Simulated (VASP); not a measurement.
LaCoO3:

```
La Co O
1.0
     2.71067    1.56500    4.32848
    -2.71067    1.56500    4.32848
     0.00000   -3.13001    4.32848
La Co O
2 2 6
Direct
  0.25000 0.25000 0.25000
  0.75000 0.75000 0.75000
  0.00000 0.00000 0.00000
  0.50000 0.50000 0.50000
  0.19785 0.30215 0.75000
  0.75000 0.19785 0.30215
  0.30215 0.75000 0.19785
  0.80215 0.69785 0.25000
  0.25000 0.80215 0.69785
  0.69785 0.25000 0.80215
```

* Program: VASP 6.6.1
* Task: relaxation of cell and atoms
* Functional: PBE
* Potentials or basis: VASP PAW PBE potentials, release 64 (La, Co, O)
* Cutoff: 600 eV
* k mesh: 6 × 6 × 6
* Occupations: gaussian, width 0.03 eV
* Spin: collinear spin, ferromagnetic start
* Starting moments: [0.0, 0.0, 4.0, 4.0, 0.0, 0.0, 0.0, 0.0, 0.0, 0.0] μB
* Hubbard terms: Co d U = 3.3 eV

At the start: pressure 11.5 GPa; volume 11.02 Å³/atom.

**Question.** Where does the relaxation end?

**Answer.** Over 18 steps the energy falls by 39.8 meV/atom and the volume is 12.01 Å³/atom (+9.0 %); space group R-3c (No. 167, to 0.05 Å); moment 7.24 μB per cell.

Step by step:
```csv
step,energy change (eV),largest force (eV/Å),pressure (GPa),volume (Å³)
1,0.0000,0.0051,11.54,110.17
2,-0.2120,0.3192,-5.95,123.32
3,-0.3019,0.2633,0.05,118.63
4,-0.3018,0.2656,-0.25,118.80
5,-0.3201,0.2451,-0.51,119.08
6,-0.3613,0.1678,-1.17,119.92
7,-0.3933,0.0062,-1.23,121.61
8,-0.3494,0.2123,4.20,117.71
9,-0.3967,0.0294,-0.22,120.79
10,-0.3966,0.0329,-0.05,120.72
11,-0.3967,0.0314,-0.11,120.75
12,-0.3973,0.0178,-0.01,120.59
13,-0.3974,0.0095,-0.01,120.48
14,-0.3980,0.0135,0.04,120.34
15,-0.3981,0.0127,0.06,120.26
16,-0.3981,0.0085,-0.23,120.36
17,-0.3982,0.0031,-0.10,120.31
18,-0.3982,0.0088,0.08,120.12
```

Final structure:
```yaml
crystal:
  lattice:
    - [2.80999, 1.62235, 4.39139]
    - [-2.80999, 1.62235, 4.39139]
    - [0.00000, -3.24470, 4.39139]
  atoms:
    - { symbol: La, position: [0.25000, 0.25000, 0.25000] }
    - { symbol: La, position: [0.75000, 0.75000, 0.75000] }
    - { symbol: Co, position: [0.00000, 0.00000, 0.00000] }
    - { symbol: Co, position: [0.50000, 0.50000, 0.50000] }
    - { symbol: O, position: [0.17913, 0.32087, 0.75000] }
    - { symbol: O, position: [0.75000, 0.17913, 0.32087] }
    - { symbol: O, position: [0.32087, 0.75000, 0.17913] }
    - { symbol: O, position: [0.82087, 0.67913, 0.25000] }
    - { symbol: O, position: [0.25000, 0.82087, 0.67913] }
    - { symbol: O, position: [0.67913, 0.25000, 0.82087] }
```

Time and hardware: the PBE+U cell relaxation behind this (10 atoms in its input) took 31 min of wall time on 4 MPI ranks of Intel Xeon 6975P-C (Granite Rapids). Command: `mpirun -np 4 vasp_std > vasp.out`. The host was shared with other jobs, which can slow a run.
